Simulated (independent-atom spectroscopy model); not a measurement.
## Simulated characterisation of H₈PtN₂Cl₆

Density 2.938 g/cm³ (from a DFT-relaxed cell); formula mass 444 g/mol; mass fractions H 1.8 %, Pt 43.9 %, N 6.3 %, Cl 47.9 %.

**X-ray optical constants.** Computed refractive index n = 1 − δ + iβ (Henke tables, independent atoms, no near-edge structure). The attenuation length counts photoabsorption alone, and no critical angle is given where β exceeds 0.3 δ.

```tsv
hν (eV)	δ	β	attenuation length (μm)	critical angle (°)
183.3	3.184e-03	1.489e-03	0.362	–
355	2.453e-03	1.874e-03	0.148	–
676.8	9.687e-04	3.518e-04	0.414	–
1486.7	2.124e-04	2.906e-05	2.28	1.18
1740	1.518e-04	1.726e-05	3.29	0.998
2984.3	5.345e-05	1.597e-05	2.07	0.592
6403.8	1.347e-05	1.120e-06	13.8	0.297
12700	3.343e-06	1.811e-07	42.9	0.148
```

The total electron density is 0.805 per Å³.

**Core-loss edges.** Calculated core-loss signals from Born partial cross sections, each subshell integrated from its own tabulated edge; fine structure, white lines and giant resonances are missing. Listed are K, p, d and f edges from 35 to 3200 eV; where a pair is split by more than 0.35 of the window only the lower edge is given, and overlap of windows is ignored.

Conditions: 80 keV beam, collection semi-angle 20 mrad, window 100 eV.

| edge (eV) | assignment | relative intensity | cross section (b) |
| --- | --- | --- | --- |
| 52 | Pt O2,3 | 45.8 | 155000 |
| 71 | Pt N6,7 | 16.2 | 55000 |
| 200 | Cl L2,3 | 100.0 | 56500 |
| 315 | Pt N4,5 | 1.1 | 3860 |
| 402 | N K | 2.5 | 4190 |
| 519 | Pt N3 | 0.34 | 1150 |
| 2122 | Pt M5 | 0.045 | 152 |
| 2822 | Cl K | 0.035 | 19.7 |

**Photoelectron survey.** Simulated without chemical shifts from Dirac-Slater cross sections, dipole angular factors and TPP-2M paths; analyser transmission is flat. The TPP-2M gap parameter is set to 0, which shortens the paths if the solid is an insulator. Listed are full shells bound by more than 14 eV, with kinetic energy above 150 eV and area above 1 % of the strongest (a doublet is listed only if both partners pass the cuts on binding and kinetic energy, and then whole if its stronger partner passes 1 %); Auger lines and the 2s levels of N, O and F are left out, and shallow levels are bands in real solids.

Conditions: photon energy 1486.7 eV, 54.7° between source and analyser.

| binding energy (eV) | assignment | relative intensity |
| --- | --- | --- |
| 18.0 | Cl 3s | 11.5 |
| 51.7 | Pt 5p3/2 | 10.7 |
| 65.3 | Pt 5p1/2 | 4.5 |
| 71.2 | Pt 4f7/2 | 87.6 |
| 74.5 | Pt 4f5/2 | 68.8 |
| 101.7 | Pt 5s | 4.6 |
| 200.0 | Cl 2p3/2 | 85.2 |
| 202.0 | Cl 2p1/2 | 43.6 |
| 270.0 | Cl 2s | 92.8 |
| 314.6 | Pt 4d5/2 | 100.0 |
| 331.6 | Pt 4d3/2 | 67.9 |
| 401.6 | N 1s | 29.8 |
| 519.4 | Pt 4p3/2 | 44.2 |
| 609.1 | Pt 4p1/2 | 15.2 |
| 725.4 | Pt 4s | 12.3 |

**Electron mean free paths.** Calculated: TPP-2M for λ, Dirac partial waves of free atoms for elastic scattering, and the effective attenuation length L = λ(1 − 0.738 ω), ω being the single-scattering albedo. The TPP-2M gap parameter is set to 0, which shortens the paths if the solid is an insulator. Both formulas are extrapolated above 2 keV.

TPP-2M valence count per formula unit: 70; free-electron plasmon energy 19.6 eV.

| energy (eV) | inelastic λ (nm) | elastic (nm) | transport (nm) | albedo | attenuation length (nm) |
| --- | --- | --- | --- | --- | --- |
| 131 | 0.590 | 0.608 | 1.54 | 0.277 | 0.469 |
| 200 | 0.733 | 0.777 | 2.35 | 0.238 | 0.605 |
| 300 | 0.940 | 0.987 | 3.58 | 0.208 | 0.795 |
| 415 | 1.17 | 1.20 | 5.08 | 0.187 | 1.01 |
| 500 | 1.33 | 1.34 | 6.13 | 0.178 | 1.16 |
| 700 | 1.71 | 1.63 | 8.91 | 0.161 | 1.50 |
| 3000 | 5.39 | 4.17 | 57.6 | 0.086 | 5.05 |
| 5000 | 8.24 | 5.99 | 121 | 0.064 | 7.86 |
